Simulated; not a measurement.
## MnNi3: the effect of functional

MnNi3:

```
Ni Mn
1.0
     3.56889    0.00000    0.00000
     0.00000    3.56889    0.00000
     0.00000    0.00000    3.56889
Ni Mn
3 1
Direct
  0.50000 0.50000 0.00000
  0.50000 0.00000 0.50000
  0.00000 0.50000 0.50000
  0.00000 0.00000 0.00000
```

The cell isn't the ideal one: volume scaled by 0.98.

Alike in all runs:

| Property | Result |
| --- | --- |
| Program | unnamed code |
| Task | single point |
| Potentials or basis | all-electron LAPW, scalar-relativistic |
| Cutoff | 278 eV (chosen from the basis error) |
| Basis error allowed | 0.002 eV/atom |
| k mesh | 7 × 7 × 7 |
| Occupations | fermi-dirac, width 0.05 eV |
| Spin | collinear spin, ferromagnetic start |
| Starting moments | [1.0, 1.0, 1.0, 4.0] μB |

```csv
functional,pressure (GPa),moment (μB)
LDA,?,?
PBEsol,-10.0,4.74
r2SCAN,-3.2,5.56
```

Q: What does the run with functional LDA give?

A: Pressure -18.0 GPa; moment 4.50 μB.

Wall time of the runs with 4 atoms in the input: LDA single point, 6 s; PBEsol single point, 6.1 s; r2SCAN single point, 12 s. They ran on 4 threads of Intel Xeon 6975P-C (Granite Rapids). This isn't a like-for-like benchmark. The hosts were shared, and the program was a development build.
